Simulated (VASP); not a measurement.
# AlP: G0W0 on PBE, by k mesh and long-wave term of the screening

AlP, F-43m (no. 216), 2 atoms in the cell. PBE, GW; PAW potentials P_GW, Al_GW (PBE set).

| k mesh | Long-wave term of the screening | Quasiparticle gap on the mesh (eV) | Gap of the starting point on the mesh (eV) | Quasiparticle gap at the zone centre (eV) | Starting gap at the zone centre (eV) | Correction of the gap between the band edges on the mesh (eV) | Time (s) |
|---|---|---|---|---|---|---|---|
| 3 × 3 × 3 | perturbation theory (k.p) | 2.90 | 2.15 | 4.26 | 3.33 | 0.75 | 5.7 |
| 3 × 3 × 3 | finite differences along k (LPEAD) | 3.15 | 2.15 | 4.51 | 3.33 | 1.01 | 5.9 |
| 4 × 4 × 4 | perturbation theory (k.p) | 2.26 | 1.55 | 4.29 | 3.34 | 0.72 | 9.6 |
| 4 × 4 × 4 | finite differences along k (LPEAD) | 2.38 | 1.55 | 4.40 | 3.34 | 0.84 | 9.8 |
| 6 × 6 × 6 | perturbation theory (k.p) | 2.31 | 1.57 | 4.30 | 3.34 | 0.74 | 36 |
| 6 × 6 × 6 | finite differences along k (LPEAD) | 2.33 | 1.57 | 4.32 | 3.34 | 0.76 | 36 |

Limits: rows 1, 2: the gaps are those between levels on the mesh, so a band edge that lies off it isn't seen; an odd mesh misses the points of the zone boundary, where band edges often lie; rows 3, 4, 5, 6: the gaps are those between levels on the mesh, so a band edge that lies off it isn't seen.

## Input of the first row

INCAR.step1:
```
ALGO = Normal
EDIFF = 1E-8
ENCUT = 300
GGA = PE
ISMEAR = 0
KPAR = 4
LASPH = True
LCHARG = False
LREAL = False
LWAVE = True
NELM = 150
PREC = Accurate
SIGMA = 0.05
```

INCAR.step2, as INCAR.step1 but for:
```
- ALGO = Normal
- NELM = 150
+ ALGO = Exact
+ ISTART = 1
+ LOPTICS = True
+ NBANDS = 112
+ NELM = 1
```

INCAR.step3:
```
ALGO = EVGW0
ENCUT = 300
ENCUTGW = 130
GGA = PE
ISMEAR = 0
ISTART = 1
KPAR = 4
LASPH = True
LCHARG = False
LREAL = False
LWAVE = False
NBANDS = 112
NBANDSGW = 8
NELMGW = 1
NOMEGA = 50
OMEGAMAX = 20
PREC = Accurate
PRECFOCK = Fast
SIGMA = 0.05
```

KPOINTS:
```
k-points
0
Gamma
  3 3 3
```

POSCAR:
```
AlP
1.0
    0.0000000000      2.7255000000      2.7255000000
    2.7255000000      0.0000000000      2.7255000000
    2.7255000000      2.7255000000      0.0000000000
P Al
1 1
Direct
    0.7500000000      0.7500000000      0.7500000000
    0.0000000000      0.0000000000      0.0000000000
```

Commands (each step's output is kept before the next begins):
```
cat potpaw_PBE.64/P_GW/POTCAR potpaw_PBE.64/Al_GW/POTCAR > POTCAR
cp INCAR.step1 INCAR
mpirun -np 4 vasp_std > vasp.out
cp INCAR.step2 INCAR
mpirun -np 4 vasp_std > vasp.out
cp INCAR.step3 INCAR
mpirun -np 4 vasp_std > vasp.out
```

Changes of the last row against the first:
```
(step 2)
+ LPEAD = True
(KPOINTS)
-  3 3 3
+  6 6 6
```

VASP 6.6.1 took 5.7 s on 4 cores (Intel Xeon 6975P-C (Granite Rapids)), a shared host.
